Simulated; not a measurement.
Defect calculation, host ZnSnO₃

All numbers below come from an electronic-structure code, DFT PBE, scalar-relativistic, plane waves, PAW. (420 eV cutoff, 2×2×2 k-mesh, shifted by half a step, Gaussian smearing of 0.01 eV, collinear spin in charge +1, -1 alone)

Host crystal, relaxed:

```
CELL_PARAMETERS angstrom
2.67114 1.54219 4.73664
-2.67114 1.54219 4.73664
0.00000 -3.08437 4.73664
ATOMIC_POSITIONS crystal
Zn 0.28340 0.28340 0.28340
Zn 0.78340 0.78340 0.78340
Sn 0.00186 0.00186 0.00186
Sn 0.50186 0.50186 0.50186
O 0.89330 0.21338 0.60666
O 0.60666 0.89330 0.21338
O 0.21338 0.60666 0.89330
O 0.10666 0.71338 0.39330
O 0.71338 0.39330 0.10666
O 0.39330 0.10666 0.71338
```

Supercell of 40 atoms, rows in host cell vectors: -1 1 1; 1 -1 1; 1 1 -1. Atoms relax at the host's cell from a start displaced at random by 0.05 Å near the defect, so other minima may exist. The cell is small, so energies carry finite-size errors of tenths of an eV. The host's Kohn–Sham gap is 1.10 eV. Atoms are taken from and returned to the elements' standard states. Charged cells are corrected for image charges with the computed static dielectric tensor (mean 18.6) and aligned with the host's potential at far atoms (alignment terms reach 0.22 eV; the program doubts the alignment in some charges, where it is up to 0.22 eV). No band-filling term is added, and the Fermi level counts from the host's valence band top.

The defect is a foreign atom on a Zn site at (0.283, 0.283, 0.283) of the host cell.

| charge | E_f at the valence band top (eV) | over the neutral state (eV) | moment (μB) | largest move (Å) | atoms near the site |
| --- | --- | --- | --- | --- | --- |
| +1 | -2.67 | 0.09 | 1.00 | 0.15 | 3 O at 2.05 Å, 3 O at 2.22 Å, 1 Sn at 3.00 Å |
| 0 | -2.76 | 0.00 | 0.00 | 0.14 | 3 O at 2.05 Å, 3 O at 2.22 Å, 1 Sn at 3.00 Å |
| -1 | -0.18 | 2.58 | 0.50 | 0.16 | 3 O at 2.04 Å, 3 O at 2.21 Å, 1 Sn at 2.99 Å |

Among the charges computed the stable one is 0 at the valence band top and stays so across the gap. In charge +1, -1 the extra carrier would gain by moving to a band edge of the host, so it isn't bound in the gap. In charge +1, -1 the cell has partly filled bands: a level of the defect may be part filled, the carrier may sit in the host's bands, or levels may cross between the k points, so transitions that involve it are doubtful. Fractional moments come from partly filled bands of the small cell.

Q: Which element is it? Judge by the nearest distance in charge 0 and covalent radii.
A. Ca
B. Mo
C. Rb
D. Ni
E. Mg

A: E. The nearest neighbour is O at 2.05 Å, and the summed covalent radii with O are 2.42 Å for Ca, 2.07 Å for Mg, 2.20 Å for Mo, 1.90 Å for Ni, 2.86 Å for Rb, so Mg fits best. Bonds can miss such sums by a tenth of an ångström or more.

Cost: 8 of the runs behind this (inputs of 2 to 40 atoms) needed 5.3 s to 4.2 min of wall time each (median 26 s), on 1 to 4 threads of Arm Neoverse V2 (where recorded). For example: PBE single point, 13 s on 4 threads; PBE relaxation (3 runs), 2.1 to 4.2 min each on 4 threads. Launch command of the longest: `dft run input.yaml --threads 4 --pin off --max-ram 10240MiB --backend cpu --events-out ev --progress --plain --runs-dir out`. This isn't a like-for-like benchmark. Some machines were shared with other jobs. The program was a development build.
